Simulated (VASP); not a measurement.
Wanted: the native input for a VASP 6.6.1 run.

```yaml
Task: electric field gradients
Functional: PBE
Potentials_or_basis: VASP PAW PBE potentials, release 64 (Mg, Au)
Cutoff: 520 eV
k_mesh: 11 × 11 × 11
Occupations: fermi-dirac, width 0.05 eV
Spin: no spin polarisation
Dipole_correction: no
Further_INCAR_settings: ALGO = Fast; EDIFF = 1e-08; NBANDS = 14
```

The structure of MgAu lies in POSCAR:

```
MgAu
1.0
    3.2590000000      0.0000000000      0.0000000000
    0.0000000000      3.2590000000      0.0000000000
    0.0000000000      0.0000000000      3.2590000000
Mg Au
1 1
Direct
    0.5000000000      0.5000000000      0.5000000000
    0.0000000000      0.0000000000      0.0000000000
```

These files were run (other wordings do the same):

INCAR

```
SYSTEM = MgAu
PREC = Accurate
ENCUT = 520
EDIFF = 1E-8
ISMEAR = -1
SIGMA = 0.05
LREAL = .False.
LASPH = .True.
NELM = 100
ALGO = Fast
ISIF = 2
LWAVE = .False.
LCHARG = .False.
GGA = PE
LEFG = .True.
NBANDS = 14
```

KPOINTS

```
regular mesh
0
Gamma
  11 11 11
  0 0 0
```

Potentials or basis: VASP PAW PBE potentials, release 64 (Mg, Au).

Command:

```console
$ cat potpaw_PBE.64/Mg/POTCAR potpaw_PBE.64/Au/POTCAR > POTCAR
$ mpirun -np 1 vasp_std > vasp.out
```

It gave:

- Pressure: 3.6 GPa
- Band gap on the k mesh: none (metal or under the smearing width)

It took 14 s on 1 thread of Intel(R) Xeon(R) 6975P-C (Granite Rapids) (shared host), peak memory 0.15 GiB.
